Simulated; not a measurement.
**GdFeSi: a single-point run**

Wanted: a converged single-point run for GdFeSi, and a check of what comes out. The structure is shown as the input types it.

Program: an electronic-structure code. Level of theory: DFT PBEsol, scalar-relativistic, plane waves, PAW; settings changed (as first typed). These are calculated values, not measurements.

2 further runs of the same task are left out: 2 that didn't finish. Runs told in other sessions of the task aren't counted.

### Step 1. Starting point

Symmetry: P4/nmm, No. 129, tetragonal system. Conventional cell: a = 3.988 Å, b = 3.988 Å, c = 6.562 Å, α = 90.00°, β = 90.00°, γ = 90.00°. Fe (site symmetry -4m2) has 4 Si at 2.30 Å in its first shell of neighbours. Si (site symmetry 4mm) has 4 Fe at 2.30 Å and 6 Gd at 2.97 to 3.34 Å in its first shell of neighbours. Around Gd (site symmetry 4mm) lie 4 Fe at 2.88 Å and 6 Si at 2.97 to 3.34 Å.

Structure file:

```xyz
12
Lattice="3.9882 3.9882 0.0000 3.9882 -3.9882 0.0000 0.0000 0.0000 -6.5620" Properties=species:S:1:pos:R:3 pbc="T T T"
Fe    3.9882    0.0000    0.0000
Fe    0.0000    0.0000    0.0000
Fe    1.9941    1.9941    0.0000
Fe    1.9941   -1.9941    0.0000
Si    3.9882    1.9941   -1.1497
Si    3.9882   -1.9941   -1.1497
Si    1.9941    0.0000   -5.4123
Si    5.9824    0.0000   -5.4123
Gd    3.9882    1.9941   -4.4909
Gd    3.9882   -1.9941   -4.4909
Gd    5.9824    0.0000   -2.0711
Gd    1.9941    0.0000   -2.0711
```

### Step 2. The calculation

Input file input.yaml:

```yaml
crystal:
  lattice:
    - [3.9882363217, 3.9882363217, 0.0]
    - [3.9882363217, -3.9882363217, 0.0]
    - [0.0, 0.0, -6.5619544877]
  atoms:
    - { symbol: Fe, position: [0.5, 0.5, 0.0], spin: 0.12 }
    - { symbol: Fe, position: [0.0, 0.0, 0.0], spin: 0.12 }
    - { symbol: Fe, position: [0.5, 0.0, 0.0], spin: 0.12 }
    - { symbol: Fe, position: [0.0, 0.5, 0.0], spin: 0.12 }
    - { symbol: Si, position: [0.75, 0.25, 0.1752039636] }
    - { symbol: Si, position: [0.25, 0.75, 0.1752039636] }
    - { symbol: Si, position: [0.25, 0.25, 0.8247960364] }
    - { symbol: Si, position: [0.75, 0.75, 0.8247960364] }
    - { symbol: Gd, position: [0.75, 0.25, 0.6843843259], spin: 7.72 }
    - { symbol: Gd, position: [0.25, 0.75, 0.6843843259], spin: 7.72 }
    - { symbol: Gd, position: [0.75, 0.75, 0.3156156741], spin: 7.72 }
    - { symbol: Gd, position: [0.25, 0.25, 0.3156156741], spin: 7.72 }
basis:
  ecutwfc: 420
  ecutrho_ratio: 1
kpoints:
  mp_grid: { grid: [4, 4, 4] }
hamiltonian:
  xc: pbesol
scf:
  occupations: { method: gaussian, width: 0.05 }
  lower_state_search: "off"
  max_iter: 100
output:
  forces: true
  eigenvalues: true
  stress: true
magnetization:
  spin_polarized: true
```

Command:

```
> dft run input.yaml --threads 8 --pin off --max-ram 14336MiB --backend cpu --events-out ev --progress --plain --runs-dir out
```

Output:

```text
Warning: basis.ecutrho_ratio = 1 (ecutrho = 420 eV) is below the records' recommended 1680 eV
settings of this run that can trade accuracy for cost: basis.ecutrho_ratio < 4. Do not mix this run's numbers with those of runs without the same settings; the input reference describes each key
Warning: RAYON_NUM_THREADS=8 ignored (pool sized by the plan → 8); use --threads N
Engine: dft, aarch64-unknown-linux-gnu
Pseudopotentials: kind: paw
Pseudopotential: Fe, paw, valence charge 16, recommended cutoff 420 eV (normal), Fe.paw
Pseudopotential: Si, paw, valence charge 4, recommended cutoff 420 eV (normal), Si.paw
Pseudopotential: Gd, paw, valence charge 18, recommended cutoff 420 eV (normal), Gd.paw
Functional definition: PBEsol
  exchange = pbesol_x
  correlation = pbesol_c
Crystal: 12 atoms, lattice volume = 208.749 Å³
Basis set: ecut = 420 eV, 4097 PW (Γ), exchange–correlation on 60×60×64 points (8 copies of the dense FFT grid, shifted against one another)
Bands: 111, of which v1, the nominal top of the filled ones, is band 76 counted from 1 (75 counted from 0)
Symmetry: 32 space group operations
Space group: P4/nmm (ITA 129), of the structure as read, at distance tolerance 5.9e-5 Å
Magnetic group: BNS 129.411 (UNI 1071), of the structure as read, at distance tolerance 5.9e-5 Å
k-points: 18 of 64
Non-local potential: Fe, projectors of the file, l = 0: 3, l = 1: 2, l = 2: 3, l = 3: 1
Non-local potential: Si, projectors of the file, l = 0: 2, l = 1: 2, l = 2: 2
Non-local potential: Gd, projectors of the file, l = 0: 3, l = 1: 2, l = 2: 2, l = 3: 3
PAW form: soft (Blöchl's): semilocal exchange-correlation on the pseudo side does not see the compensation charge
PAW frozen core: Fe, regenerated for the run's functional, and the local potential with it (the file was generated under x = pbe(κ = 0.804, μ = 0.2195149727645171), c = pbe(β = 0.06672455060314922))
PAW frozen core: Si, regenerated for the run's functional, and the local potential with it (the file was generated under x = pbe(κ = 0.804, μ = 0.2195149727645171), c = pbe(β = 0.06672455060314922))
PAW frozen core: Gd, regenerated for the run's functional, and the local potential with it (the file was generated under x = pbe(κ = 0.804, μ = 0.2195149727645171), c = pbe(β = 0.06672455060314922))
PAW one-centre angular grid: Fe, 590 points (default); XC on 64 Gauss nodes
PAW one-centre angular grid: Si, 110 points (default); XC on 64 Gauss nodes
PAW one-centre angular grid: Gd, 590 points (default); XC on 64 Gauss nodes
Initial density: superposition of atomic densities (chi_scale 0.1, normalization cell, long waves kept (reshape's long-wave potential 0.04 eV rms))
Starting moments: Σ|m| = 31.36 μB on 8 of 12 sites
Initial wavefunctions: pseudopotential atomic-orbital guess
Functional: x = pbesol(κ = 0.804, μ = 0.12345679012345678), c = pbesol(β = 0.046)
SCF iter   1: F=—  HF=-57195.452245 eV  |F-HF|=—  |Δ(HF+E_count)|=         —  Δρ=2.18e-1 (↑1.73e-1 ↓2.18e-1)  dr2=1.99e1  dr2_m=6.74e1  M=30.881 μB ∫|m|=31.198 μB  β_m=0.30  ethr=3.10e-3  ⟨swp⟩=6.0  Hψ=15161  notcnv=0  defer=23
preconditioner: auto → Kerker (q_TF=auto, 2.588 Å⁻¹)  [metal: Δε(μ)=0.028 eV  Ē_g=8.920 eV  σ=0.050 eV  W_gap=0.31  n_scr=64 (ndim 8)  ℏωp=27.2 eV  f_vac=0.001  D(μ)=5.04/eV (n_scr^D=28)]
spin=Collinear: Kerker preconditioning applied to the charge; magnetization (m = ρ↑ − ρ↓) channel mixes plain (no charge-response kernel on spin).
SCF iter   2: F=—  HF=-57198.275843 eV  |F-HF|=—  |Δ(HF+E_count)|=    2.82e0  Δρ=1.53e-1 (↑1.29e-1 ↓1.53e-1)  dr2=1.72e1  dr2_m=3.68e1  M=30.310 μB ∫|m|=30.507 μB  β_m=0.30  ethr=3.10e-3  ⟨swp⟩=3.0  Hψ=8666  notcnv=0  defer=499
SCF iter   3: F=—  HF=-57200.262524 eV  |F-HF|=—  |Δ(HF+E_count)|=    1.99e0  Δρ=1.05e-1 (↑9.32e-2 ↓1.05e-1)  dr2=4.15e0  dr2_m=1.80e1  M=30.337 μB ∫|m|=30.535 μB  β_m=0.30  ethr=3.10e-3  ⟨swp⟩=3.0  Hψ=6212  notcnv=0  defer=501
SCF iter   4: F=—  HF=-57200.819816 eV  |F-HF|=—  |Δ(HF+E_count)|=   5.57e-1  Δρ=7.58e-2 (↑6.77e-2 ↓7.58e-2)  dr2=2.72e0  dr2_m=9.72e0  M=30.252 μB ∫|m|=30.465 μB  β_m=0.30  ethr=2.73e-3  ⟨swp⟩=2.6  Hψ=6111  notcnv=0  defer=500
SCF iter   5: F=—  HF=-57201.297790 eV  |F-HF|=—  |Δ(HF+E_count)|=   4.78e-1  Δρ=5.31e-2 (↑5.31e-2 ↓5.05e-2)  dr2=8.16e-2  dr2_m=5.09e0  M=30.329 μB ∫|m|=30.548 μB  β_m=0.30  ethr=1.79e-3  ⟨swp⟩=2.6  Hψ=5787  notcnv=0  defer=500
SCF iter   6: F=—  HF=-57201.660186 eV  |F-HF|=—  |Δ(HF+E_count)|=   3.62e-1  Δρ=3.80e-2 (↑3.80e-2 ↓3.63e-2)  dr2=1.65e-1  dr2_m=2.63e0  M=30.174 μB ∫|m|=30.391 μB  β_m=1.00  ethr=5.37e-5  ⟨swp⟩=2.7  Hψ=7693  notcnv=0  defer=489
SCF iter   7: F=—  HF=-57201.499315 eV  |F-HF|=—  |Δ(HF+E_count)|=   1.61e-1  Δρ=3.83e-3 (↑3.83e-3 ↓2.52e-3)  dr2=1.60e-2  dr2_m=1.53e-2  M=29.935 μB ∫|m|=30.169 μB  β_m=0.30  ethr=5.37e-5  ⟨swp⟩=2.7  Hψ=7076  notcnv=0  defer=490
SCF iter   8: F=—  HF=-57201.776630 eV  |F-HF|=—  |Δ(HF+E_count)|=   2.77e-1  Δρ=3.10e-3 (↑2.03e-3 ↓3.10e-3)  dr2=2.31e-2  dr2_m=1.00e-2  M=29.933 μB ∫|m|=30.174 μB  β_m=0.30  ethr=1.05e-5  ⟨swp⟩=2.6  Hψ=6958  notcnv=0  defer=490
Mixer restart at iter 8: flushing history
spin-set hold released at iteration 8 (site moments contracting): the magnetisation degrees of freedom join the quasi-Newton model from the next iteration; the mixer history was flushed
SCF iter   9: F=—  HF=-57201.915561 eV  |F-HF|=—  |Δ(HF+E_count)|=   1.39e-1  Δρ=2.71e-3 (↑1.66e-3 ↓2.71e-3)  dr2=1.97e-2  dr2_m=4.73e-3  M=29.918 μB ∫|m|=30.161 μB  β_m=0.64  ethr=1.05e-5  ⟨swp⟩=2.1  Hψ=6451  notcnv=0  defer=490
SCF iter  10: F=—  HF=-57202.307569 eV  |F-HF|=—  |Δ(HF+E_count)|=   3.92e-1  Δρ=2.11e-2 (↑1.87e-2 ↓2.11e-2)  dr2=3.81e0  dr2_m=6.43e-3  M=29.764 μB ∫|m|=30.012 μB  β_m=0.42  ethr=1.05e-5  ⟨swp⟩=3.6  Hψ=9495  notcnv=0  defer=500  recentre
SCF iter  11: F=—  HF=-57202.057881 eV  |F-HF|=—  |Δ(HF+E_count)|=   2.50e-1  Δρ=7.89e-4 (↑5.71e-4 ↓7.89e-4)  dr2=4.32e-3  dr2_m=1.72e-4  M=29.872 μB ∫|m|=30.122 μB  β_m=0.41  ethr=1.05e-5  ⟨swp⟩=3.2  Hψ=8970  notcnv=0  defer=503
SCF iter  12: F=—  HF=-57202.057385 eV  |F-HF|=—  |Δ(HF+E_count)|=   4.96e-4  Δρ=5.02e-4 (↑5.02e-4 ↓3.76e-4)  dr2=2.05e-3  dr2_m=1.16e-4  M=29.865 μB ∫|m|=30.114 μB  β_m=0.68  ethr=2.84e-6  ⟨swp⟩=2.0  Hψ=5043  notcnv=0  defer=494
SCF iter  13: F=—  HF=-57202.057204 eV  |F-HF|=—  |Δ(HF+E_count)|=   1.81e-4  Δρ=2.09e-4 (↑1.44e-4 ↓2.09e-4)  dr2=3.93e-5  dr2_m=5.39e-5  M=29.857 μB ∫|m|=30.107 μB  β_m=0.70  ethr=1.35e-6  ⟨swp⟩=2.1  Hψ=4515  notcnv=0  defer=494
SCF iter  14: F=—  HF=-57202.057253 eV  |F-HF|=—  |Δ(HF+E_count)|=   4.93e-5  Δρ=2.35e-4 (↑3.79e-5 ↓2.35e-4)  dr2=1.19e-4  dr2_m=3.32e-5  M=29.854 μB ∫|m|=30.105 μB  β_m=0.85  ethr=2.59e-8  ⟨swp⟩=2.0  Hψ=5750  notcnv=0  defer=494
SCF iter  15: F=—  HF=-57202.057276 eV  |F-HF|=—  |Δ(HF+E_count)|=   2.30e-5  Δρ=1.12e-4 (↑1.12e-4 ↓7.04e-5)  dr2=8.33e-5  dr2_m=2.47e-6  M=29.851 μB ∫|m|=30.101 μB  β_m=0.92  ethr=2.59e-8  ⟨swp⟩=2.0  Hψ=5680  notcnv=0  defer=494
SCF iter  16: F=—  HF=-57202.056425 eV  |F-HF|=—  |Δ(HF+E_count)|=   8.51e-4  Δρ=5.30e-5 (↑5.30e-5 ↓4.48e-5)  dr2=1.83e-5  dr2_m=3.50e-7  M=29.852 μB ∫|m|=30.103 μB  β_m=0.84  ethr=2.59e-8  ⟨swp⟩=2.0  Hψ=6299  notcnv=0  defer=494
SCF iter  17: F=—  HF=-57202.056425 eV  |F-HF|=—  |Δ(HF+E_count)|=   1.27e-7  Δρ=2.49e-5 (↑1.07e-5 ↓2.49e-5)  dr2=3.41e-6  dr2_m=1.56e-7  M=29.853 μB ∫|m|=30.104 μB  β_m=0.92  ethr=1.21e-8  ⟨swp⟩=2.0  Hψ=4227  notcnv=0  defer=494
SCF iter  18: F=—  HF=-57202.056425 eV  |F-HF|=—  |Δ(HF+E_count)|=   5.66e-8  Δρ=1.90e-5 (↑1.21e-5 ↓1.90e-5)  dr2=2.38e-6  dr2_m=3.41e-8  M=29.853 μB ∫|m|=30.104 μB  β_m=0.90  ethr=2.24e-9  ⟨swp⟩=1.0  Hψ=3496  notcnv=0  defer=494
SCF iter  19: F=-57202.056425 eV  HF=-57202.056425 eV  |F-HF|=4.13e-8  |Δ(HF+E_count)|=   1.22e-7  Δρ=2.76e-6 (↑2.76e-6 ↓2.28e-6)  dr2=4.50e-8  dr2_m=2.04e-9  M=29.854 μB ∫|m|=30.104 μB  ethr=6.58e-11  ⟨swp⟩=11.0  Hψ=20000  notcnv=0
SCF 1 converged in 19 iterations: F = -57202.056425 eV  dr2 = 4.50e-8
SCF converged after 19 iterations
Magnetization: 29.8537 μB (90.9268 up, 61.0732 down)
Absolute magnetization: 30.1081 μB (∫|ρ↑−ρ↓|, with the PAW one-centre terms)
Spin contamination: 0.1499 ħ² per cell (⟨S²⟩ above its minimum at these occupations)
Per-site moments (μB) at R_I (Å): [(0.09208949542871901, 0.9494915235450362), (0.09208949542871932, 0.9494915235450363), (0.09208949542871932, 0.9494915235450363), (0.09208949542871933, 0.9494915235450363), (-0.014614618601012095, 0.9494915235450362), (-0.014614618601011964, 0.9494915235450362), (-0.014614618601011351, 0.9494915235450363), (-0.014614618601011596, 0.9494915235450363), (7.026873330569955, 1.185948541072379), (7.026873330569955, 1.185948541072379), (7.026873330569953, 1.1859485410723787), (7.026873330569953, 1.1859485410723787)]
Free energy (F): -57202.056425 eV
Harris-Foulkes:  -57202.056425 eV  (|F-HF|=4.13e-8)
Internal energy: -57202.043298 eV  (E = F + TS)
E sigma→0 (E₀):  -57202.049861 eV
Entropy (-TS):   -0.013127 eV (-1.094 meV/atom)
Fermi energy:    14.402519 eV
--- Per-component energies (eV) ---
  E_band       = -878.834175
  E_kinetic    = 3230.309584
  E_local      = -20976.277996  (includes V_loc(G=0)·N_el)
  E_nonlocal   = 2131.142001
  E_hartree    = 9090.341452
  E_xc         = -1632.731073
  E_vxc        = -1827.645255  (∫ρ·V_xc dr)
  E_paw        = -32716.659151  (= ΣΔE_a)
  E_vpaw       = -1614.367875  (= ΣTr[D̂ρ^β])
  E_aug_tail   = -2.653534  (compensation charges beyond the density's cutoff)
  E_ewald      = -16329.002313
  E_core_change = 3.487733  (= ΣΔE_core)
  E_smearing   = -0.013127  (= −TS)
  E_closure    = -0.000000  (closes the sum)
  Σ components = -57202.056425   (vs F -57202.056425, Δ=0.00e0)
--- Forces (eV/Å), atoms counted from 1 ---
  atom   1  Fe    -0.00000000    -0.00000000    -0.00000000
  atom   2  Fe    -0.00000000    -0.00000000     0.00000000
  atom   3  Fe    -0.00000000     0.00000000    -0.00000000
  atom   4  Fe    -0.00000000     0.00000000     0.00000000
  atom   5  Si    -0.00000000     0.00000000     0.02100410
  atom   6  Si    -0.00000000     0.00000000     0.02100410
  atom   7  Si     0.00000000     0.00000000    -0.02100410
  atom   8  Si     0.00000000     0.00000000    -0.02100410
  atom   9  Gd     0.00000000    -0.00000000     0.02673854
  atom  10  Gd     0.00000000    -0.00000000     0.02673854
  atom  11  Gd     0.00000000    -0.00000000    -0.02673854
  atom  12  Gd     0.00000000    -0.00000000    -0.02673854
  max |Σ_I F_I| component: 7.16e-18 eV/Å
--- Stress (GPa, compression-positive) ---
        2.826923       0.000000       0.000000
       -0.000000       2.826923       0.000000
        0.000000       0.000000       2.742192
  P = ⅓ Tr σ = 2.7987 GPa (27.987 kbar)
--- Band table (eV; the first three rows and the last of 36) ---
  k-point 0 ↑: bands = ["-71.6831", "-71.6767", "-71.6767", "-71.6706", "-38.1107", "-38.1107", "-38.1014", "-38.1014", "-38.0321", "-38.0321", "-38.0254", "-38.0254", "-37.8733", "-37.8645", "-37.8645", "-37.8570", "-30.0926", "-30.0646", "-30.0646", "-30.0608", "-7.7836", "-7.7836", "-7.7239", "-7.5949", "-7.5949", "-7.5810", "-7.5810", "-7.5635", "-7.5635", "-7.4830", "-7.4690", "-7.4690", "4.4730", "6.5922", "6.6510", "6.6510", "9.5063", "9.5063", "9.7870", "10.3032", "10.3065", "10.3065", "10.3147", "10.3187", "10.3187", "10.3330", "10.3516", "10.3516", "10.3544", "10.3544", "10.3669", "10.3669", "10.3853", "10.3853", "10.3859", "10.3919", "10.3919", "10.3968", "10.3968", "10.3970", "10.3970", "10.3977", "10.3977", "10.4144", "10.4209", "10.4260", "10.4260", "11.0513", "11.6123", "11.6123", "11.9484", "12.0176", "12.4167", "12.4167", "12.4393", "12.4393", "12.6348", "12.6348", "12.9521", "12.9521", "13.0119", "13.0119", "13.7216", "13.7216", "13.9334", "13.9334", "13.9448", "13.9799", "13.9799", "14.2211", "14.2465", "14.2465", "14.5851", "15.0292", "15.3006", "15.4248", "15.4397", "15.4397", "16.9242", "17.0868", "17.0868", "17.0963", "17.6956", "18.1300", "18.1300", "18.1905", "18.1905", "19.1914", "19.1914", "19.1956", "19.1956"]
[... 3 lines left out ...]
settings of this run that can trade accuracy for cost: basis.ecutrho_ratio < 4. Do not mix this run's numbers with those of runs without the same settings; the input reference describes each key
```

Run time: 17 s. Hardware: 8 threads of Arm Neoverse V2, shared host; peak memory 1.8 GiB.

### Step 3. Can this be trusted?

The program finished normally, with warnings (cutoff below recommended). Its log warns: «basis.ecutrho_ratio = 1 (ecutrho = 420 eV) is below the records' recommended 1680 eV»

The suspect setting: basis.ecutrho_ratio is 1. The density grid can't hold the products of the orbitals.

The test: delete basis.ecutrho_ratio (the default then holds).

### Step 4. Second run, to compare

Other changes include scf.max_iter, output requests.

input.yaml, as its differences from that of step 2:

```diff
@@ -20,3 +20,2 @@
   ecutwfc: 420
-  ecutrho_ratio: 1
 kpoints:
@@ -28,7 +27,8 @@
   lower_state_search: "off"
-  max_iter: 100
 output:
   forces: true
+  stress: true
   eigenvalues: true
-  stress: true
+  populations: true
+  hubbard: { sites: [{ species: Gd, l: f }] }
 magnetization:
```

Command:

```
> dft run input.yaml --threads 8 --pin off --max-ram 14336MiB --backend cpu --events-out ev --progress --plain --runs-dir out
```

Excerpt of the output:

```text
[...]
Basis set: ecut = 420 eV, 4097 PW (Γ), exchange–correlation on 80×80×90 points (8 copies of the dense FFT grid, shifted against one another)
[...]
Magnetic group: BNS 129.411 (UNI 1071), of the structure as read, at distance tolerance 5.9e-5 Å
k-points: 18 of 64
[...]
SCF iter   1: F=—  HF=-57195.100427 eV  |F-HF|=—  |Δ(HF+E_count)|=         —  Δρ=2.18e-1 (↑1.73e-1 ↓2.18e-1)  dr2=2.03e1  dr2_m=6.74e1  M=30.887 μB ∫|m|=31.183 μB  β_m=0.30  ethr=3.10e-3  ⟨swp⟩=6.0  Hψ=15113  notcnv=0  defer=29
preconditioner: auto → Kerker (q_TF=auto, 2.588 Å⁻¹)  [metal: Δε(μ)=0.032 eV  Ē_g=8.919 eV  σ=0.050 eV  W_gap=0.34  n_scr=64 (ndim 8)  ℏωp=27.2 eV  f_vac=0.000  D(μ)=4.73/eV (n_scr^D=28)]
[...]
SCF iter   2: F=—  HF=-57197.856493 eV  |F-HF|=—  |Δ(HF+E_count)|=    2.76e0  Δρ=1.53e-1 (↑1.29e-1 ↓1.53e-1)  dr2=1.77e1  dr2_m=3.68e1  M=30.309 μB ∫|m|=30.467 μB  β_m=0.30  ethr=3.10e-3  ⟨swp⟩=3.0  Hψ=8668  notcnv=0  defer=499
[...]
SCF iter  20: F=-57201.591968 eV  HF=-57201.591968 eV  |F-HF|=3.67e-8  |Δ(HF+E_count)|=   2.84e-8  Δρ=2.31e-6 (↑2.31e-6 ↓2.23e-6)  dr2=4.25e-8  dr2_m=1.15e-9  M=29.763 μB ∫|m|=29.950 μB  β_m=0.76  ethr=6.58e-11  ⟨swp⟩=11.7  Hψ=17800  notcnv=0
SCF iter  21: F=-57201.591968 eV  HF=-57201.591968 eV  |F-HF|=7.28e-11  |Δ(HF+E_count)|=   2.35e-9  Δρ=7.23e-7 (↑6.66e-7 ↓7.23e-7)  dr2=2.10e-9  dr2_m=4.57e-10  M=29.763 μB ∫|m|=29.950 μB  ethr=2.80e-11  ⟨swp⟩=1.9  Hψ=8810  notcnv=0
[...]
SCF converged after 21 iterations
[...]
Magnetization: 29.7629 μB (90.8815 up, 61.1185 down)
[...]
Free energy (F): -57201.591968 eV
[...]
E sigma→0 (E₀):  -57201.585111 eV
[...]
Fermi energy:    14.389495 eV
[...]
  P = ⅓ Tr σ = 0.0481 GPa (0.481 kbar)
[...]
```

Run time: 15 s. Hardware: 8 threads of Arm Neoverse V2, shared host; peak memory 1.6 GiB.

| run | ending | energy change | pressure (GPa) | gap (eV) | abs. moment (μB) | force (eV/Å) | cycles | time |
| --- | --- | --- | --- | --- | --- | --- | --- | --- |
| first try | converged | -38.7 meV/atom | 2.8 | 0.00 | 30.11 | 0.03 | 19 | 17 s |
| second try | converged | 0 | 0.0 | 0.00 | 29.95 | 0.02 | 21 | 15 s |

### Step 5. Summary of results

| quantity | value |
| --- | --- |
| first try | converged, 19 SCF cycles |
| fault in the input | density grid too coarse |
| second try | converged, 21 SCF cycles |
| energy (zero set by the potentials) | -57201.5920 eV |
| pressure | 0.05 GPa |
| gap on the mesh | none (metal on this mesh) |
| absolute moment | 29.95 μB |
| largest force | 0.023 eV/Å |

**Reading.** Both runs converge, but the first lies -38.7 meV/atom from the second; in the second, the pressure goes from 2.8 to 0.0 GPa, the absolute moment goes from 30.11 to 29.95 μB. The second, on usual settings, is the one to trust of the two, though its own convergence isn't tested here. The largest force in the second run is 0.023 eV/Å, so the atoms are close to their relaxed places.
